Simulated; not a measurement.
# From band curvature to drive current

Plane-wave DFT, PBE, scalar-relativistic PAW potentials, cutoff 420 eV, no spin-orbit coupling; no spin polarisation. Relaxed crystals whose conduction band edge is a single valley at Γ; masses by central differences along the Cartesian axes of the standard setting. A star marks a structure that wasn't matched here to a measured phase, so it may never have been made and needn't be stable; unstarred phases aren't always the most stable ones.

| crystal | gap (eV) | gap kind | m_x | m_y | m_z (mₑ) |
| --- | --- | --- | --- | --- | --- |
| AlN (P6_3mc) | 4.03 | direct | 0.296 | 0.296 | 0.282 |
| InP (P6_3mc)* | 0.50 | direct | 0.0468 | 0.0469 | 0.0439 |
| ZnSe (F-43m) | 1.15 | direct | 0.0906 | 0.0906 | 0.0906 |
| ZnS (F-43m) | 2.02 | direct | 0.168 | 0.168 | 0.168 |
| Ga₂O₃ (C2/m) | 2.01 | indirect | 0.22 | 0.231 | 0.211 |
| Si₃N₄ (P6_3/m) | 4.25 | indirect | 1.46 | 1.46 | 0.218 |

Task: Take a film 5 nm thick, normal along z, current along x, at 300 K. Work out the injection velocity, the density-of-states capacitance and the confinement shift.

Result: For a non-degenerate gas v_T = √(2k_BT/πm_x) = 5.38×10⁶ cm/s ÷ √(m_x/mₑ); one valley with both spins has C_Q = e²√(m_x m_y)/πħ² = 66.9 μF/cm² × √(m_x m_y)/mₑ; hard walls lift the first subband by ħ²π²/(2m_z t²) = 376 meV nm² ÷ (t² m_z/mₑ).
```csv
crystal,v_T (10⁷ cm/s),C_Q (μF/cm²),shift (meV)
AlN (P6_3mc),0.99,19.8,53
InP (P6_3mc)*,2.49,3.1,343
ZnSe (F-43m),1.79,6.1,166
ZnS (F-43m),1.31,11.2,90
Ga₂O₃ (C2/m),1.15,15.1,71
Si₃N₄ (P6_3/m),0.45,97.7,69
```

Task: With a gate oxide of 1 nm equivalent thickness (3.45 μF/cm²), which gives the most current per gate overdrive in the ballistic limit?

Result: The gate capacitance is the series value C_G = 1/(1/C_ox + 1/C_Q), and the current goes as C_G v_T: InP (P6_3mc)* 1.00, ZnSe (F-43m) 0.96, ZnS (F-43m) 0.85, Ga₂O₃ (C2/m) 0.79, AlN (P6_3mc) 0.71, Si₃N₄ (P6_3/m) 0.36 (relative). For an isotropic mass C_G v_T peaks where C_Q = C_ox, at about 0.05 mₑ. This measure doesn't part those within 10 % of the top value: InP (P6_3mc)*, ZnSe (F-43m). C_Q is the degenerate value and v_T the non-degenerate one; at high drain bias only forward-going states fill, which halves C_Q, while degeneracy raises the velocity, so values within about 10 % of each other aren't ranked. Scattering and the charge centroid are left out, and so are side valleys, which confinement lifts less and can make the lowest. Members with gaps over 3 eV here are hard to dope and contact. Where the shift is over a third of the gap (InP (P6_3mc)*) the band isn't parabolic that far up, so the true shift is smaller and the mass larger. Semilocal functionals give gaps too small and so, as a rule, masses too light.

Cost: about 16 core-minutes for the runs cited, on Arm Neoverse V2, AMD EPYC 9R14 (Zen 4), Arm Neoverse V1 and other processors (shared hosts).